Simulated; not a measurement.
# CaTl3: one crystal by all-electron and frozen-core methods

The same cell of CaTl3 is computed with all-electron LAPW, frozen-core PAW and all-electron PAW on datasets made for the crystal, to set the results side by side.

Method: DFT PBE, scalar-relativistic.

### 1 The structure to begin with

It takes space group Pm-3m (No. 221, cubic). The conventional cell has a = 4.794 Å, b = 4.794 Å, c = 4.794 Å, α = 90.00°, β = 90.00°, γ = 90.00°. Around Ca (site symmetry m-3m) lie 12 Tl at 3.39 Å. Tl (site symmetry 4/mmm) has 4 Ca at 3.39 Å and 8 Tl at 3.39 Å as nearest neighbours.

Structure file:

```cif
data_structure
_symmetry_space_group_name_H-M 'Pm-3m'
_symmetry_Int_Tables_number 221
_cell_length_a 4.7940
_cell_length_b 4.7940
_cell_length_c 4.7940
_cell_angle_alpha 90.000
_cell_angle_beta 90.000
_cell_angle_gamma 90.000
_cell_volume 110.18
loop_
_atom_site_label
_atom_site_type_symbol
_atom_site_symmetry_multiplicity
_atom_site_Wyckoff_symbol
_atom_site_fract_x
_atom_site_fract_y
_atom_site_fract_z
_atom_site_occupancy
Ca1 Ca 1 a 0.00000 0.00000 0.00000 1
Tl1 Tl 3 c 0.00000 0.50000 0.50000 1
```

The file gives the conventional cell by its symmetry; the runs use the cell typed in the input.

The structure is an experimental refinement, used without relaxation.

Atoms are numbered in the order of the input: Ca1, Tl2, Tl3, Tl4.

### 2 All-electron LAPW

input.yaml reads:

```yaml
crystal:
  lattice:
    - [4.794, 0.0, 0.0]
    - [0.0, 4.794, 0.0]
    - [0.0, 0.0, 4.794]
  atoms:
    - { symbol: Ca, position: [0.0, 0.0, 0.0] }
    - { symbol: Tl, position: [0.0, 0.5, 0.5] }
    - { symbol: Tl, position: [0.5, 0.0, 0.5] }
    - { symbol: Tl, position: [0.5, 0.5, 0.0] }
kpoints:
  mp_grid: { grid: [8, 8, 8] }
  band_path:
    path:
      - [0.0, 0.0, 0.0]
      - [0.0, 0.5, 0.0]
      - [0.5, 0.5, 0.0]
      - [0.0, 0.0, 0.0]
      - [0.5, 0.5, 0.5]
      - [0.0, 0.5, 0.0]
      - [0.5, 0.5, 0.5]
      - [0.5, 0.5, 0.0]
    npoints: 8
scf:
  occupations: { method: fermi_dirac, width: 0.08 }
hamiltonian:
  xc: pbe
  pseudopotentials: { kind: all_electron, lapw: { basis_error: 0.0005 } }
output:
  forces: true
  stress: true
  eigenvalues: true
  fatbands: true
  populations: true
  dos: { projected: true, de: 0.2, e_range: [-14, 8] }
```

What it wrote:

```text
Ca: projections on atomic orbitals take those of the free atom 1s2 2s2 2p6 3s2 3p6 4s2, of charge +0.00 (hamiltonian.pseudopotentials.projection_atoms)
Tl: projections on atomic orbitals take those of the free atom 1s2 2s2 2p6 3s2 3p6 3d10 4s2 4p6 4d10 4f14 5s2 5p6 5d10 6s2 6p1, of charge +0.00 (hamiltonian.pseudopotentials.projection_atoms)
LAPW: plane waves up to 6.924 Å⁻¹, error target 5.0e-4 eV per atom; small_component_spin mean_spin; Ca in spheres of 1.695 Å, 10 of its electrons in bands, Dirac shells []; Tl in spheres of 1.695 Å, 35 of its electrons in bands, Dirac shells []
Engine: dft
Pseudopotentials: kind: all_electron
Pseudopotential: Ca, LAPW, valence charge 10, Koelling and Harmon's equation, gaussian nucleus
Pseudopotential: Tl, LAPW, valence charge 35, Koelling and Harmon's equation, gaussian nucleus
Functional definition: PBE
  parameter kappa = 0.804
  parameter beta = 0.06672455060314922
  exchange = pbe_x(kappa = kappa, mu = beta*pi^2/3)
  correlation = pbe_c(beta = beta)
Crystal: 4 atoms, lattice volume = 110.178 Å³
Basis set: ecut = 182.63658959474512 eV, 619 PW (Γ), exchange–correlation at level 2
Bands: 69, of which v1, the nominal top of the filled ones, is band 58 counted from 1 (57 counted from 0)
Symmetry: 48 space group operations
Space group: Pm-3m (ITA 221), of the structure as read, at distance tolerance 4.8e-5 Å
k-points: 35 of 512
Non-local potential: Ca, projectors of the file, none
Non-local potential: Tl, projectors of the file, none
Initial density: superposition of atomic densities (chi_scale 0.1, normalization cell, long waves kept (reshape's long-wave potential 0.00 eV rms))
Initial wavefunctions: plane waves of lowest kinetic energy (no species holds an atomic orbital)
Functional: x = pbe(κ = 0.804, μ = 0.2195149727645171), c = pbe(β = 0.06672455060314922)
iter 1 solved again at ethr=1.28e-4 eV; its pass at ethr=1.00e-1 eV (dr2=1.47e-1 eV) is discarded
SCF iter   1: F=—  HF=-1670844.276732 eV  |F-HF|=—  |Δ(HF+E_count)|=         —  Δρ=6.82e-3  dr2=1.48e-1  ethr=1.28e-4  ⟨swp⟩=2.8  Hψ=15168  notcnv=0
preconditioner: auto → Kerker (q_TF=auto, 2.748 Å⁻¹)  [metal: Δε(μ)=0.068 eV  Ē_g=14.590 eV  σ=0.080 eV  W_gap=0.21  n_scr=32 (ndim 8)  ℏωp=24.3 eV  f_vac=0.002  D(μ)=2.66/eV (n_scr^D=18)]
SCF iter   2: F=—  HF=-1670844.061175 eV  |F-HF|=—  |Δ(HF+E_count)|=   2.16e-1  Δρ=3.49e-3  dr2=2.32e-2  ethr=1.28e-4  ⟨swp⟩=2.0  Hψ=7711  notcnv=0
SCF iter   3: F=—  HF=-1670844.050553 eV  |F-HF|=—  |Δ(HF+E_count)|=         —  Δρ=2.72e-3  dr2=1.49e-2  ethr=2.02e-5  ⟨swp⟩=2.0  Hψ=7360  notcnv=0
the basis was enlarged: its passes take 181.6 KiB over the memory plan, 1 of 1 planned eigensolver slots
SCF iter   4: F=—  HF=-1670844.051387 eV  |F-HF|=—  |Δ(HF+E_count)|=   8.35e-4  Δρ=1.61e-3  dr2=5.81e-3  ethr=1.30e-5  ⟨swp⟩=2.0  Hψ=7360  notcnv=0
SCF iter   5: F=—  HF=-1670844.051243 eV  |F-HF|=—  |Δ(HF+E_count)|=   1.44e-4  Δρ=8.35e-4  dr2=1.76e-3  ethr=5.05e-6  ⟨swp⟩=2.0  Hψ=7360  notcnv=0
iter 6 solved again at ethr=8.74e-8 eV; its pass at ethr=1.53e-6 eV (dr2=1.01e-4 eV) is discarded
SCF iter   6: F=—  HF=-1670844.051174 eV  |F-HF|=—  |Δ(HF+E_count)|=   6.88e-5  Δρ=2.16e-4  dr2=1.01e-4  ethr=8.74e-8  ⟨swp⟩=2.0  Hψ=12305  notcnv=0
SCF iter   7: F=—  HF=-1670844.051148 eV  |F-HF|=—  |Δ(HF+E_count)|=   2.59e-5  Δρ=1.09e-4  dr2=2.00e-5  ethr=8.74e-8  ⟨swp⟩=2.2  Hψ=7367  notcnv=0
SCF iter   8: F=—  HF=-1670844.051151 eV  |F-HF|=—  |Δ(HF+E_count)|=   2.04e-6  Δρ=6.25e-5  dr2=8.55e-6  ethr=1.74e-8  ⟨swp⟩=2.4  Hψ=7379  notcnv=0
SCF iter   9: F=—  HF=-1670844.051152 eV  |F-HF|=—  |Δ(HF+E_count)|=   1.14e-6  Δρ=2.01e-5  dr2=1.77e-6  ethr=7.43e-9  ⟨swp⟩=3.0  Hψ=7442  notcnv=0
SCF iter  10: F=—  HF=-1670844.051151 eV  |F-HF|=—  |Δ(HF+E_count)|=   4.54e-7  Δρ=9.77e-6  dr2=4.12e-7  ethr=1.54e-9  ⟨swp⟩=2.0  Hψ=7360  notcnv=0
SCF iter  11: F=-1670844.051151 eV  HF=-1670844.051151 eV  |F-HF|=1.61e-8  |Δ(HF+E_count)|=   6.52e-8  Δρ=1.93e-6  dr2=1.77e-8  ethr=3.58e-10  ⟨swp⟩=2.2  Hψ=7368  notcnv=0
SCF 1 converged in 11 iterations: F = -1670844.051151 eV  dr2 = 1.77e-8
NSCF: frozen V_eff on 57 k-points
SCF converged after 11 iterations
Free energy (F): -1670844.051151 eV
Harris-Foulkes:  -1670844.051151 eV  (|F-HF|=1.61e-8)
Internal energy: -1670843.994301 eV  (E = F + TS)
E sigma→0 (E₀):  -1670844.022726 eV
Entropy (-TS):   -0.056850 eV (-14.212 meV/atom)
Fermi energy:    14.498792 eV
--- Per-component energies (eV) ---
  E_band       = -5611.223308
  E_kinetic    = 1916293.743557
  E_xc         = -32057.735187
  E_electrostatic = -3555080.002671  (all electrons and nuclei)
  E_smearing   = -0.056850  (= −TS)
  E_closure    = 0.000000  (closes the sum)
  E_atoms      = -1670834.566164  (free atoms, spherical and without spin; not in F)
  Σ components = -1670844.051151   (vs F -1670844.051151, Δ=0.00e0)
  Basis errors (estimates in eV, not in F): energy 8.7e-5 per atom: plane waves 6.6e-5 (4.7e-5 summed), levels above the bands 1.5e-34, relativity 1.1e-8, radial functions 2.1e-5, core shells 9.6e-9; eigenvalues (radial functions only) 7.4e-7; not estimated: angular momenta, meshes, grids; target (lapw.basis_error) 5.0e-4; muffin-tin radii Ca 1.695 Å, Tl 1.695 Å
--- Forces (eV/Å), atoms counted from 1 ---
  atom   1  Ca    -0.00000000     0.00000000     0.00000000
  atom   2  Tl    -0.00000000     0.00000000     0.00000000
  atom   3  Tl    -0.00000000     0.00000000     0.00000000
  atom   4  Tl    -0.00000000     0.00000000     0.00000000
  max |Σ_I F_I| component: 9.03e-31 eV/Å
--- Stress (GPa, compression-positive) ---
        2.200061       0.000000      -0.000000
        0.000000       2.200061       0.000000
       -0.000000       0.000000       2.200061
  P = ⅓ Tr σ = 2.2001 GPa (22.001 kbar)
--- Band table (eV; the first three rows and the last of 35) ---
  k-point 0: bands = ["-112.1775", "-112.1773", "-112.1773", "-95.4940", "-95.4940", "-95.4940", "-95.4922", "-95.4922", "-95.4922", "-95.4922", "-95.4922", "-95.4922", "-95.4888", "-95.4888", "-95.4888", "-95.4858", "-95.4858", "-95.4858", "-95.4835", "-95.4835", "-95.4835", "-95.4835", "-95.4835", "-95.4835", "-57.4063", "-57.4063", "-57.4063", "-57.4027", "-57.4027", "-57.4027", "-57.3995", "-57.3995", "-57.3995", "-27.0043", "-8.0286", "-8.0286", "-8.0286", "2.6073", "2.6156", "2.6156", "2.6156", "2.8125", "2.8125", "3.0872", "3.0872", "3.0872", "3.2743", "3.2743", "3.4283", "3.5188", "3.5188", "3.5188", "4.9505", "10.7059", "10.7059", "13.2430", "13.2430", "13.2430", "17.6039", "17.6039", "17.6039", "17.7619", "17.7619", "17.7646", "18.5676", "18.5676", "18.5676", "20.7136", "20.7136"]
  k-point 1: bands = ["-112.1775", "-112.1773", "-112.1773", "-95.4940", "-95.4940", "-95.4940", "-95.4922", "-95.4922", "-95.4922", "-95.4922", "-95.4922", "-95.4922", "-95.4888", "-95.4888", "-95.4888", "-95.4858", "-95.4858", "-95.4858", "-95.4835", "-95.4835", "-95.4835", "-95.4835", "-95.4835", "-95.4835", "-57.4062", "-57.4062", "-57.4061", "-57.4028", "-57.4028", "-57.4027", "-57.3998", "-57.3996", "-57.3996", "-27.0042", "-8.0307", "-8.0287", "-8.0287", "2.6227", "2.6314", "2.6429", "2.6429", "2.8203", "2.8358", "3.0799", "3.0883", "3.0883", "3.2560", "3.2749", "3.4110", "3.4798", "3.4798", "3.5188", "5.0592", "10.0898", "10.7518", "13.3360", "13.3360", "13.7706", "16.8280", "17.2278", "17.2278", "17.6004", "17.7851", "18.1439", "18.9936", "18.9936", "19.4726", "20.1393", "20.5197"]
  k-point 2: bands = ["-112.1775", "-112.1773", "-112.1773", "-95.4940", "-95.4940", "-95.4940", "-95.4922", "-95.4922", "-95.4922", "-95.4922", "-95.4922", "-95.4922", "-95.4888", "-95.4888", "-95.4888", "-95.4858", "-95.4858", "-95.4858", "-95.4835", "-95.4835", "-95.4835", "-95.4835", "-95.4835", "-95.4835", "-57.4058", "-57.4058", "-57.4054", "-57.4028", "-57.4028", "-57.4027", "-57.4005", "-57.3999", "-57.3999", "-27.0041", "-8.0359", "-8.0290", "-8.0290", "2.6408", "2.6965", "2.7218", "2.7218", "2.8403", "2.8995", "3.0611", "3.0900", "3.0900", "3.2027", "3.2752", "3.3630", "3.3740", "3.3740", "3.5189", "5.3833", "8.9777", "10.8752", "13.5801", "13.5801", "14.6320", "15.7598", "16.7201", "16.7201", "17.5921", "17.8386", "19.0440", "19.2261", "19.2261", "19.2781", "20.3854", "20.6122"]
  k-point 34: bands = ["-112.1773", "-112.1773", "-112.1773", "-95.4940", "-95.4940", "-95.4940", "-95.4922", "-95.4922", "-95.4922", "-95.4922", "-95.4922", "-95.4922", "-95.4888", "-95.4888", "-95.4888", "-95.4858", "-95.4858", "-95.4858", "-95.4835", "-95.4835", "-95.4835", "-95.4835", "-95.4835", "-95.4835", "-57.4079", "-57.4058", "-57.4058", "-57.4058", "-57.4004", "-57.4004", "-57.4004", "-57.3998", "-57.3998", "-27.0035", "-8.0369", "-8.0369", "-8.0369", "2.7319", "2.7438", "2.7438", "2.7438", "2.8787", "2.8787", "2.8787", "3.1559", "3.1559", "3.1559", "3.1641", "3.1641", "3.4482", "3.4482", "3.4482", "8.8813", "8.8813", "8.8813", "11.4777", "12.3658", "12.3658", "12.3658", "16.9027", "18.0831", "18.0831", "18.5850", "18.5850", "18.5850", "22.9642", "22.9642", "22.9642", "22.9959"]
--- Löwdin populations: 4 sites ---
  site symbol       q [e]
     0     Ca     18.2471
     1     Tl     81.4936
     2     Tl     81.4936
     3     Tl     81.4936
  spilling = 0.001035 (of n_electrons = 263.000000)
```

It took 2.1 min on 1 thread, shared host.

In short: pressure 2.20 GPa; no gap.

At the corners of the path (eV, zero at the Fermi level):

| point | band 55 | band 56 | band 57 | band 58 | band 59 | band 60 | band 61 |
| --- | --- | --- | --- | --- | --- | --- | --- |
| Γ | -3.79 | -1.26 | -1.26 | -1.26 | 3.11 | 3.11 | 3.11 |
| X | -3.41 | -0.50 | -0.50 | 0.23 | 1.29 | 1.72 | 1.72 |
| M | -6.24 | -2.97 | 0.72 | 0.72 | 1.16 | 2.22 | 2.22 |
| Γ | -3.79 | -1.26 | -1.26 | -1.26 | 3.11 | 3.11 | 3.11 |
| R | -5.62 | -3.02 | -2.13 | -2.13 | -2.13 | 2.40 | 3.58 |
| X | -3.41 | -0.50 | -0.50 | 0.23 | 1.29 | 1.72 | 1.72 |
| R | -5.62 | -3.02 | -2.13 | -2.13 | -2.13 | 2.40 | 3.58 |
| M | -6.24 | -2.97 | 0.72 | 0.72 | 1.16 | 2.22 | 2.22 |

States per cell in windows of 1 eV (zero at the Fermi level; grid of 0.20 eV, so sharp peaks spill over the borders):

| from | to | total | Tl 6p | Tl 6s |
| --- | --- | --- | --- | --- |
| -10 | -9 | 0.11 | 0.02 | 0.07 |
| -9 | -8 | 0.75 | 0.23 | 0.43 |
| -8 | -7 | 0.87 | 0.30 | 0.52 |
| -7 | -6 | 1.22 | 0.39 | 0.76 |
| -6 | -5 | 1.68 | 0.39 | 1.21 |
| -5 | -4 | 1.09 | 0.22 | 0.84 |
| -4 | -3 | 0.29 | 0.03 | 0.25 |
| -3 | -2 | 0.62 | 0.53 | 0.03 |
| -2 | -1 | 1.76 | 1.46 | 0.16 |
| -1 | 0 | 2.38 | 1.98 | 0.18 |
| 0 | 1 | 2.07 | 1.47 | 0.29 |
| 1 | 2 | 1.87 | 1.17 | 0.26 |
| 2 | 3 | 3.02 | 1.36 | 0.32 |
| 3 | 4 | 5.23 | 0.88 | 0.21 |
| 4 | 5 | 3.44 | 1.14 | 0.13 |

### 3 Frozen-core PAW

Changes to input.yaml since step 2:

```diff
@@ -27,3 +27,3 @@
   xc: pbe
-  pseudopotentials: { kind: all_electron, lapw: { basis_error: 0.0005 } }
+  pseudopotentials: { kind: paw }
 output:
@@ -32,4 +32,5 @@
   eigenvalues: true
-  fatbands: true
+  efg: { contact_densities: true }
   populations: true
+  bader: true
   dos: { projected: true, de: 0.2, e_range: [-14, 8] }
```

What it wrote:

```text
Tl: output.efg is read without spin–orbit coupling, which moves field gradients at and beside such atoms by some per cent and up to a factor of two; PAW files take it under magnetization.noncollinear and magnetization.spin_orbit
Engine: dft
Pseudopotentials: kind: paw
Pseudopotential: Ca, paw, valence charge 10, recommended cutoff 420 eV (normal)
Pseudopotential: Tl, paw, valence charge 13, recommended cutoff 420 eV (normal)
Functional definition: PBE
  parameter kappa = 0.804
  parameter beta = 0.06672455060314922
  exchange = pbe_x(kappa = kappa, mu = beta*pi^2/3)
  correlation = pbe_c(beta = beta)
Crystal: 4 atoms, lattice volume = 110.178 Å³
Basis set: ecut = 420 eV, 2109 PW (Γ), exchange–correlation on 72×72×72 points (8 copies of the dense FFT grid, shifted against one another)
Bands: 30, of which v1, the nominal top of the filled ones, is band 25 counted from 1 (24 counted from 0)
Symmetry: 48 space group operations
Space group: Pm-3m (ITA 221), of the structure as read, at distance tolerance 4.8e-5 Å
k-points: 35 of 512
Non-local potential: Ca, projectors of the file, l = 0: 3, l = 1: 2, l = 2: 2
Non-local potential: Tl, projectors of the file, l = 0: 2, l = 1: 2, l = 2: 2, l = 3: 1
PAW form: soft (Blöchl's): semilocal exchange-correlation on the pseudo side does not see the compensation charge
PAW one-centre angular grid: Ca, 110 points (default); XC on 64 Gauss nodes
PAW one-centre angular grid: Tl, 590 points (default); XC on 64 Gauss nodes
Initial density: superposition of atomic densities (neutral atoms: chi_scale 0, normalization atom), corrected by the library's trained network
Initial wavefunctions: pseudopotential atomic-orbital guess
Functional: x = pbe(κ = 0.804, μ = 0.2195149727645171), c = pbe(β = 0.06672455060314922)
SCF iter   1: F=—  HF=-36150.227054 eV  |F-HF|=—  |Δ(HF+E_count)|=         —  Δρ=1.35e-3  dr2=3.23e-3  ethr=1.77e-3  ⟨swp⟩=8.0  Hψ=4880  notcnv=0
preconditioner: auto → Kerker (q_TF=auto, 2.384 Å⁻¹)  [metal: Δε(μ)=0.026 eV  Ē_g=13.383 eV  σ=0.080 eV  W_gap=0.08  n_scr=26 (ndim 8)  ℏωp=24.3 eV  f_vac=0.000  D(μ)=2.78/eV (n_scr^D=18)]
SCF iter   2: F=—  HF=-36150.228266 eV  |F-HF|=—  |Δ(HF+E_count)|=   1.21e-3  Δρ=8.62e-4  dr2=1.26e-3  ethr=6.59e-6  ⟨swp⟩=2.6  Hψ=2118  notcnv=0
SCF iter   3: F=—  HF=-36150.228110 eV  |F-HF|=—  |Δ(HF+E_count)|=   1.57e-4  Δρ=2.87e-4  dr2=1.53e-4  ethr=2.57e-6  ⟨swp⟩=2.1  Hψ=1291  notcnv=0
SCF iter   4: F=—  HF=-36150.228083 eV  |F-HF|=—  |Δ(HF+E_count)|=   2.61e-5  Δρ=7.94e-5  dr2=6.66e-6  ethr=3.13e-7  ⟨swp⟩=2.7  Hψ=1954  notcnv=0
SCF iter   5: F=—  HF=-36150.228091 eV  |F-HF|=—  |Δ(HF+E_count)|=   7.60e-6  Δρ=2.86e-5  dr2=8.50e-7  ethr=1.36e-8  ⟨swp⟩=2.3  Hψ=1926  notcnv=0
SCF iter   6: F=-36150.228091 eV  HF=-36150.228091 eV  |F-HF|=4.46e-9  |Δ(HF+E_count)|=   3.39e-7  Δρ=7.53e-6  dr2=6.08e-8  ethr=2.04e-10  ⟨swp⟩=3.7  Hψ=4487  notcnv=0
the search or the solves at the SCF's close seem to have found levels that the self-consistency loop had missed (the run counts 1). By its estimate they hold under 1e-12 electrons; where the run keeps them, the occupations were computed again with them
SCF 1 converged in 6 iterations: F = -36150.228091 eV  dr2 = 6.08e-8
NSCF: frozen V_eff on 57 k-points
SCF converged after 6 iterations
Free energy (F): -36150.228091 eV
Harris-Foulkes:  -36150.228091 eV  (|F-HF|=4.46e-9)
Internal energy: -36150.171238 eV  (E = F + TS)
E sigma→0 (E₀):  -36150.199665 eV
Entropy (-TS):   -0.056854 eV (-14.213 meV/atom)
Fermi energy:    10.317737 eV
--- Per-component energies (eV) ---
  E_band       = -99.408251
  E_kinetic    = 1282.550464
  E_local      = -3304.772593  (includes V_loc(G=0)·N_el)
  E_nonlocal   = 1014.030712
  E_hartree    = 1197.103931
  E_xc         = -829.731717
  E_vxc        = -598.585332  (∫ρ·V_xc dr)
  E_paw        = -31353.334506  (= ΣΔE_a)
  E_vpaw       = -886.830853  (= ΣTr[D̂ρ^β])
  E_aug_tail   = 0.000096  (compensation charges beyond the density's cutoff)
  E_ewald      = -4156.017625
  E_smearing   = -0.056854  (= −TS)
  E_closure    = -0.000000  (closes the sum)
  Σ components = -36150.228091   (vs F -36150.228091, Δ=0.00e0)
--- Forces (eV/Å), atoms counted from 1 ---
  atom   1  Ca    -0.00000000    -0.00000000     0.00000000
  atom   2  Tl     0.00000000     0.00000000    -0.00000000
  atom   3  Tl     0.00000000    -0.00000000     0.00000000
  atom   4  Tl     0.00000000     0.00000000     0.00000000
  max |Σ_I F_I| component: 8.95e-29 eV/Å
--- Stress (GPa, compression-positive) ---
        2.196292       0.000000      -0.000000
       -0.000000       2.196292       0.000000
        0.000000       0.000000       2.196292
  P = ⅓ Tr σ = 2.1963 GPa (21.963 kbar)
--- PAW observables at the nuclei: V_zz in 10²¹ V/m², potentials from the cell's mean, atoms counted from 1 ---
  atom   1  Ca V_zz =    +0.000000   η = 0.0000   by run symmetry: forbidden
            electrostatic potential = -2219.233852 V   contact ρ = 41254.847954 e/Å³
  atom   2  Tl V_zz =   +14.050590   η = 0.0000   by run symmetry: allowed
            electrostatic potential = -17134.625616 V   contact ρ = 15283621.750343 e/Å³
  atom   3  Tl V_zz =   +14.050590   η = 0.0000   by run symmetry: allowed
            electrostatic potential = -17134.625616 V   contact ρ = 15283621.750343 e/Å³
  atom   4  Tl V_zz =   +14.050590   η = 0.0000   by run symmetry: allowed
            electrostatic potential = -17134.625616 V   contact ρ = 15283621.750343 e/Å³
--- Band table (eV; the first three rows and the last of 35) ---
  k-point 0: bands = ["-31.1833", "-12.2105", "-12.2105", "-12.2105", "-1.5780", "-1.5700", "-1.5700", "-1.5700", "-1.3733", "-1.3733", "-1.0989", "-1.0989", "-1.0989", "-0.9117", "-0.9117", "-0.7581", "-0.6674", "-0.6674", "-0.6674", "0.7695", "6.5243", "6.5243", "9.0623", "9.0623", "9.0623", "13.4227", "13.4227", "13.4227", "13.5806", "13.5806"]
  k-point 1: bands = ["-31.1833", "-12.2126", "-12.2106", "-12.2106", "-1.5629", "-1.5539", "-1.5426", "-1.5426", "-1.3655", "-1.3500", "-1.1063", "-1.0978", "-1.0978", "-0.9299", "-0.9111", "-0.7754", "-0.7064", "-0.7064", "-0.6674", "0.8782", "5.9084", "6.5702", "9.1553", "9.1553", "9.5897", "12.6469", "13.0467", "13.0467", "13.4193", "13.6039"]
  k-point 2: bands = ["-31.1832", "-12.2178", "-12.2109", "-12.2109", "-1.5448", "-1.4888", "-1.4638", "-1.4638", "-1.3456", "-1.2864", "-1.1250", "-1.0961", "-1.0961", "-0.9832", "-0.9108", "-0.8234", "-0.8121", "-0.8121", "-0.6673", "1.2023", "4.7964", "6.6937", "9.3993", "9.3993", "10.4508", "11.5786", "12.5391", "12.5391", "13.4109", "13.6575"]
  k-point 34: bands = ["-31.1825", "-12.2188", "-12.2188", "-12.2188", "-1.4539", "-1.4416", "-1.4416", "-1.4416", "-1.3072", "-1.3072", "-1.3072", "-1.0300", "-1.0300", "-1.0300", "-1.0222", "-1.0222", "-0.7381", "-0.7381", "-0.7381", "4.6998", "4.6998", "4.6998", "7.2971", "8.1849", "8.1849", "8.1849", "12.7212", "13.9021", "13.9021", "14.4041"]
--- Löwdin populations: 4 sites ---
  site symbol       q [e]
     0     Ca      8.2491
     1     Tl     13.4813
     2     Tl     13.4813
     3     Tl     13.4813
  spilling = 0.006264 (of n_electrons = 49.000000)
--- Bader charges: 4 sites ---
  site symbol  charge [e]  shift [e]
     0     Ca      1.2824     0.0000
     1     Tl     -0.4275     0.0000
     2     Tl     -0.4275     0.0000
     3     Tl     -0.4275     0.0000
  estimated error of the sums over rays = 1.1e-4 e
```

Wall time 34 s (1 thread, shared host).

In short: pressure 2.20 GPa; no gap; Vzz Ca1 0 (by symmetry or below 0.004), Tl2 14.05 (η = 0.00) (10²¹ V/m²).

| atom | Bader charge (e) | basin volume (Å³) |
| --- | --- | --- |
| Ca1 | +1.28 | 15.59 |
| Tl2 | -0.43 | 31.53 |

(Part 1 of 2 ends here.)
